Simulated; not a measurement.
Runs of the program on AlFe. Symmetry: Pm-3m, No. 221, cubic system. The conventional cell has a = 2.910 Å, b = 2.910 Å, c = 2.910 Å, α = 90.00°, β = 90.00°, γ = 90.00°. Fe (site symmetry m-3m) has 8 Al at 2.52 Å as nearest neighbours. Al (site symmetry m-3m) is surrounded by 8 Fe at 2.52 Å.

```csv
task,level,cell,points for each segment of the path,gap on the mesh (eV),pressure (GPa),moment (μB),relaxed volume (Å³/atom)
relaxation of cell and atoms,PBEsol+D3(BJ),relaxed,-,-,0.0,(c),11.18
relaxation of cell and atoms,revPBE,relaxed,-,none,0.0,0.65,12.07
relaxation of cell and atoms,RPBE+D3(BJ),relaxed,-,-,0.0,(b),10.39
relaxation of cell and atoms,PBEsol+D4,relaxed,-,-,0.0,0.59,(a)
band structure,revPBE,as given,14,none,-3.3,0.67,-
```

Alike in all rows: potentials or basis built-in PAW; spin collinear, ferromagnetic start; k mesh 9 × 9 × 9; cutoff (eV) 420; smearing fermi-dirac 0.05 eV.

Q: Estimate the missing entries.

A: (a) 11.32; (b) 0.51; (c) 0.57.

Caveats: the PAW data sets come from PBE, with cores solved anew for the run's functional, which leaves a small shift of forces and pressure; the plane-wave basis is chosen anew once the cell has moved, so the energies of steps on either side of that aren't comparable (some runs); the volume moved by over 15 % (some runs); the volume moved by -16 % from the deposited cell, more than functionals usually miss (some runs).

A gap of «none» marks a metal or a gap under the smearing width.

Runs at the PBE level aren't shown here.

Wall time of the runs with 2 atoms in the input: revPBE band structure, 1.7 s; PBEsol+D4 cell relaxation, 2.5 s; RPBE+D3(BJ) cell relaxation, 2.5 s; PBEsol+D3(BJ) cell relaxation, 2.8 s; revPBE cell relaxation, 3.5 s. They ran on 2 threads of AMD EPYC 9R45 (Zen 5) or Intel Xeon Platinum 8375C (Ice Lake). Each time covers all that its run computed. The hosts were shared, and the program was a development build.
